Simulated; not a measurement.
# Rb3H5Pt: the band gap up the ladder of functionals

An exercise on one series of results from a longer session: the logs are not shown, and one member is left open.

Program: an electronic-structure code. PAW datasets, plane waves. The values are computed, spin-unpolarised, and not measurements.

### The system as given

The cell was relaxed beforehand with r2SCAN.

The symmetry is P4/mbm (No. 127, tetragonal); a = 7.738 Å, c = 5.947 Å in the conventional setting, 19.78 Å³ an atom. Around Rb lie 10 H at 2.97–3.35 Å; around Rb lie 8 H at 2.83–2.96 Å; around H lie 6 Rb at 2.83–2.97 Å; around H lie 1 Pt at 1.65 Å; around Pt lie 4 H at 1.65 Å.

As a file:

```cif
data_structure
_symmetry_space_group_name_H-M 'P4/mbm'
_symmetry_Int_Tables_number 127
_cell_length_a 7.7377
_cell_length_b 7.7377
_cell_length_c 5.9471
_cell_angle_alpha 90.000
_cell_angle_beta 90.000
_cell_angle_gamma 90.000
_cell_volume 356.07
loop_
_atom_site_label
_atom_site_type_symbol
_atom_site_symmetry_multiplicity
_atom_site_Wyckoff_symbol
_atom_site_fract_x
_atom_site_fract_y
_atom_site_fract_z
_atom_site_occupancy
Rb1 Rb 2 a 0.50000 0.50000 0.00000 1
Rb2 Rb 4 h 0.18451 0.68451 0.50000 1
H1 H 2 b 0.50000 0.50000 0.50000 1
H2 H 8 k 0.60760 0.10760 0.80620 1
Pt1 Pt 2 d 0.50000 0.00000 0.00000 1
```

The first run:

Input file input.yaml:

```yaml
crystal:
  lattice:
    - [7.7377178451, 0.0, 0.0]
    - [0.0, 7.7377178451, 0.0]
    - [0.0, 0.0, 5.9471477703]
  atoms:
    - { symbol: Rb, position: [0.5, 0.5, 0.0] }
    - { symbol: Rb, position: [0.0, 0.0, 0.0] }
    - { symbol: Rb, position: [0.1845106114, 0.6845106114, 0.5] }
    - { symbol: Rb, position: [0.8154893886, 0.3154893886, 0.5] }
    - { symbol: Rb, position: [0.6845106114, 0.8154893886, 0.5] }
    - { symbol: Rb, position: [0.3154893886, 0.1845106114, 0.5] }
    - { symbol: H, position: [0.5, 0.5, 0.5] }
    - { symbol: H, position: [0.0, 0.0, 0.5] }
    - { symbol: H, position: [0.6075963393, 0.1075963393, 0.806203301] }
    - { symbol: H, position: [0.3924036607, 0.8924036607, 0.806203301] }
    - { symbol: H, position: [0.1075963393, 0.3924036607, 0.806203301] }
    - { symbol: H, position: [0.8924036607, 0.6075963393, 0.806203301] }
    - { symbol: H, position: [0.3924036607, 0.8924036607, 0.193796699] }
    - { symbol: H, position: [0.6075963393, 0.1075963393, 0.193796699] }
    - { symbol: H, position: [0.8924036607, 0.6075963393, 0.193796699] }
    - { symbol: H, position: [0.1075963393, 0.3924036607, 0.193796699] }
    - { symbol: Pt, position: [0.5, 0.0, 0.0] }
    - { symbol: Pt, position: [0.0, 0.5, 0.0] }
kpoints:
  mp_grid: { grid: [4, 4, 4] }
  band_path:
    path:
      - [[0.0, 0.0, 0.0], [0.0, 0.5, 0.0], [0.5, 0.5, 0.0], [0.0, 0.0, 0.0], [0.0, 0.0, 0.5], [0.0, 0.5, 0.5], [0.5, 0.5, 0.5], [0.0, 0.0, 0.5]]
      - [[0.0, 0.5, 0.0], [0.0, 0.5, 0.5]]
      - [[0.5, 0.5, 0.0], [0.5, 0.5, 0.5]]
    npoints: 10
hamiltonian:
  xc: pbe
scf:
  occupations: { method: fermi_dirac, width: 0.02 }
  n_extra_bands: 8
output:
  forces: true
  stress: true
  eigenvalues: true
```

Steps of the session up to this table: PBE band path; Single point with r2SCAN; HSE06 at the same geometry; PBE+SOC at the same geometry; Single point with PBE0.

One table of the session follows, with a row left open; its other results are not shown here.

| level | gap (eV) |
| --- | --- |
| PBE | 2.67 |
| r2SCAN | ? |
| HSE06 | 3.68 |
| PBE+SOC | 2.65 |
| PBE0 | 4.40 |

Estimate the missing values for r2SCAN.

As computed: gap (eV): 3.02. In the column «gap (eV)» it lies between PBE (2.67) and HSE06 (3.68).

Meshes: PBE 4×4×4, r2SCAN 4×4×4, HSE06 2×2×4, PBE+SOC 4×4×4, PBE0 2×2×4

In words: PBE+SOC gives the least gap, 2.65 eV, and PBE0 the largest, 4.40 eV. Against HSE06, PBE is short by 1.01 eV, at 73 % of it, and r2SCAN 82 %. PBE0 lies 0.72 eV above HSE06, which differs from it by screening the long-range exchange.

Limits of these values: Warnings in the runs' records: stress scf threshold loose, stress exchange threshold loose.

Timing: 5 timed runs behind this (inputs of 18 atoms) needed 22 s to 2.4 min of wall time each (median 43 s), on one NVIDIA H100 GPU, with 4 threads of AMD EPYC 7R13 (Zen 3). For example: r2SCAN single point, 42 s; PBE band structure, 43 s; PBE0 single point, 52 s; HSE06 single point, 2.4 min. This isn't a like-for-like benchmark. The hosts were shared with other jobs. The program was a development build.
